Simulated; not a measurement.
Space group Pm-3m (No. 221). a = 3.883 Å, b = 3.883 Å, c = 3.883 Å, α = 90.00°, β = 90.00°, γ = 90.00°
```csv
atom,site,symmetry,x,y,z
In,1a,m-3m,0.0000,0.0000,0.0000
Te,1b,m-3m,0.5000,0.5000,0.5000
```

Equation of state of this InTe structure (not necessarily the ground state), with shape and atoms relaxed at each volume where symmetry leaves them free. It has no gap at any of these volumes. Method: DFT PBE, scalar-relativistic, plane waves, PAW.

Plane waves to 420 eV, a k mesh through Γ of 12×12×12 on the computed 2-atom cell and Gaussian smearing (0.10 eV); no spin polarisation.

```csv
V (Å³/atom),E − E(largest V) (meV/atom),P (GPa)
25.763,34.61,6.41
26.641,5.22,4.39
27.520,-13.99,2.66
28.398,-24.40,1.22
29.276,-27.77,0.03
30.154,-25.06,-0.99
31.033,-17.15,-1.86
32.204,0.00,-2.79
```

Question: Fit a third-order Birch–Murnaghan equation to E(V).

Answer: V0 = 29.29 Å³/atom, B0 = 37 GPa, B0' = 4.7.

Spin-orbit coupling is left out, which matters for the bands of heavy elements.

Wall times with 2 atoms in the input, where recorded: PBE single point (7 runs), 3.6 to 5.1 s each; PBE cell relaxation, 14 s. They ran on one thread of Arm Neoverse V2. The times give a sense of scale, and aren't a controlled comparison. The hosts were shared, and the program was a development build.
